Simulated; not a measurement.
BaAs2Ru2:

```
CELL_PARAMETERS angstrom
-2.08560 2.08560 6.21246
2.08560 -2.08560 6.21246
2.08560 2.08560 -6.21246
ATOMIC_POSITIONS crystal
Ba 0.00000 0.00000 0.00000
Ru 0.25000 0.75000 0.50000
Ru 0.75000 0.25000 0.50000
As 0.34863 0.34863 0.00000
As 0.65137 0.65137 0.00000
```

The cell is a database's computed one.

Base run:

| Quantity | Value |
| --- | --- |
| Program | unnamed code |
| Functional | LDA |
| Potentials or basis | built-in PAW |
| Cutoff | 420 eV |
| Density cutoff | 1680 eV |
| k mesh | 7 × 7 × 7 |
| Occupations | fermi-dirac, width 0.05 eV |
| Spin | spin-orbit coupling, no magnetisation |

Its results: band gap on the k mesh none (metal or under the smearing width); pressure -5.7 GPa.

**Question.** After a change of settings the same cell gave: band gap on the k mesh none (metal or under the smearing width); pressure -0.6 GPa. Which change was it?
A. functional from LDA to PBEsol; k mesh from 7 × 7 × 7 to 9 × 9 × 9
B. k mesh from 7 × 7 × 7 to 9 × 9 × 9; spin from spin-orbit coupling, no magnetisation to no spin polarisation; potential files from those of the base run to others of the same set
C. functional from LDA to r2SCAN; cutoff from 420 eV to 500 eV; density cutoff from 1680 eV to 2000 eV
D. functional from LDA to PBEsol

**Answer.** C.

Caveats: the PAW data sets come from PBE, with cores solved anew for the run's functional, which leaves a small shift of forces and pressure.

Not every run made on this cell is shown here.

Wall times with 5 atoms in the input: LDA band structure, 6.6 s on 2 threads; LDA band structure with spin-orbit coupling, 78 s on 2 threads; r2SCAN band structure with spin-orbit coupling, 2 min on 2 threads; PBEsol band structure with spin-orbit coupling (2 runs), 78 s to 6 min each on 1 to 2 threads. They ran on AMD EPYC 9R45 (Zen 5) or Intel Xeon at 2.3 GHz. This isn't a like-for-like benchmark. The hosts were shared, and the program was a development build.
